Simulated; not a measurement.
A plane-wave run on AlBiO₃

The input, for the program (plane waves, PAW):

```yaml
crystal:
  lattice:
    - [2.666449, 4.61842, 0.0]
    - [-2.666449, 4.61842, 0.0]
    - [0.0, -3.078947, 4.429101]
  atoms:
    - { symbol: Bi, position: [0.0, 0.0, 0.0] }
    - { symbol: Bi, position: [0.5, 0.5, 0.5] }
    - { symbol: O, position: [0.4907, 0.4354, 0.8743] }
    - { symbol: O, position: [0.9482, 0.4907, 0.8743] }
    - { symbol: O, position: [0.4354, 0.9482, 0.8743] }
    - { symbol: O, position: [0.4482, 0.9354, 0.3743] }
    - { symbol: O, position: [0.9354, 0.9907, 0.3743] }
    - { symbol: O, position: [0.9907, 0.4482, 0.3743] }
    - { symbol: Al, position: [0.2222, 0.2222, 0.6666] }
    - { symbol: Al, position: [0.7222, 0.7222, 0.1666] }
  symmetry: { tolerance: 0.0003 }
kpoints:
  mp_grid: { grid: [6, 6, 6], shift: [0, 0, 0] }
  band_path:
    path:
      - [0.49441733, -0.25279134, -0.24720866]
      - [0.0, -0.5, 0.0]
      - [0.0, 0.0, 0.0]
      - [0.37360433, -0.37360433, 0.0]
    npoints: 17
magnetization:
  spin_polarized: false
scf:
  occupations: { method: fermi_dirac }
  lower_state_search: "off"
  max_iter: 200
hamiltonian:
  pseudopotentials: { kind: paw }
  xc: r2scan
basis:
  ecutwfc: 500
  fft_grid_basis: typed
output:
  forces: true
  stress: true
  eigenvalues: true
  bader: true
  populations: true
  elf: true
  write_potential: true
  volumetric_format: npy
  dos:
    e_range: [-12, 8]
    de: 0.05
    projected: { site_lists: { Al: [Al], Bi: [Bi], O: [O] } }
checkpoint:
  read: saved_state
```

The run starts from an earlier solution of this cell. 

Output (shortened):

```
SCF iter   1: F=-29321.4003 eV  Δρ=7.37e-4  dr2=1.19e-4  dr2_τ=7.99e-4
SCF iter   2: F=-29321.4004 eV  Δρ=3.80e-4  dr2=3.61e-5  dr2_τ=7.67e-5
SCF iter   3: F=-29321.4004 eV  Δρ=1.17e-4  dr2=9.96e-6  dr2_τ=3.29e-6
SCF iter   4: F=-29321.4004 eV  Δρ=3.39e-5  dr2=5.60e-7  dr2_τ=3.93e-7
SCF iter   5: F=-29321.4004 eV  Δρ=8.56e-6  dr2=3.54e-8  dr2_τ=2.03e-8
Free energy (F): -29321.4004 eV
Harris-Foulkes:  -29321.4004 eV  (|F-HF|=3.67e-8)
Internal energy: -29321.4004 eV  (E = F + TS)
E sigma→0 (E₀):  -29321.4004 eV
Fermi energy:    12.5658 eV
--- Per-component energies (eV) ---
  E_band       = -38.0341
  E_kinetic    = 1733.1457
  E_local      = -4279.7758  (includes V_loc(G=0)·N_el)
  E_nonlocal   = 1434.4292
  E_hartree    = 1429.2253
  E_xc         = -808.5698
  E_vxc        = -1025.9257  (∫ρ·V_xc dr)
  E_paw        = -23285.3555  (= ΣΔE_a)
  E_vpaw       = -823.1158  (= ΣTr[D̂ρ^β])
  E_aug_tail   = 0.0055  (compensation charges beyond the density's cutoff)
  E_vtau       = 64.7431  (kinetic-family band-sum trace: ∫τ·v_τ [+ j·A + Jᵃ·Aᵃ] dr)
  E_ewald      = -5545.9442
  E_core_change = 1.4392  (= ΣΔE_core)
  E_smearing   =  0.0000  (= −TS)
--- Forces (eV/Å), atoms counted from 1 ---
  atom   1  Bi     0.0000     0.0000    -0.5071
  atom   2  Bi     0.0000     0.0000    -0.5071
  atom   3  O      0.0083     0.1614     0.2425
  atom   4  O     -0.1439    -0.0735     0.2425
  atom   5  O      0.1356    -0.0879     0.2425
  atom   6  O     -0.1356    -0.0879     0.2425
  atom   7  O     -0.0083     0.1614     0.2425
  atom   8  O      0.1439    -0.0735     0.2425
  atom   9  Al     0.0000     0.0000    -0.2203
  atom  10  Al     0.0000     0.0000    -0.2203
--- Stress (GPa, compression-positive) ---
        5.4488       0.0000       0.0000
        0.0000       5.4488       0.0000
        0.0000       0.0000       6.5840
  P = ⅓ Tr σ = 5.8272 GPa (58.272 kbar)
--- Löwdin populations: 10 sites ---
  site symbol       q [e]
     0     Bi     13.3745
     1     Bi     13.3745
     2      O      6.8567
     3      O      6.8567
     4      O      6.8567
     5      O      6.8567
     6      O      6.8567
     7      O      6.8567
     8     Al      1.8297
     9     Al      1.8297
  spilling = 0.0063 (of n_electrons = 72.0000)
--- Bader charges: 10 sites ---
  site symbol  charge [e]  shift [e]
     0     Bi      1.9643     0.0001
     1     Bi      1.9643     0.0001
     2      O     -1.5202     0.0006
     3      O     -1.5202     0.0006
     4      O     -1.5202     0.0006
     5      O     -1.5202     0.0006
     6      O     -1.5202     0.0006
     7      O     -1.5201     0.0006
     8     Al      2.5962     0.0018
     9     Al      2.5962     0.0018
```

Absolute energies hang on the potentials; compare differences alone.

Origin: a database entry at a rescaled volume.

Run time: the run behind this (10 atoms in its input) took 88 s of wall time on one thread (processor not recorded). The program was a development build.
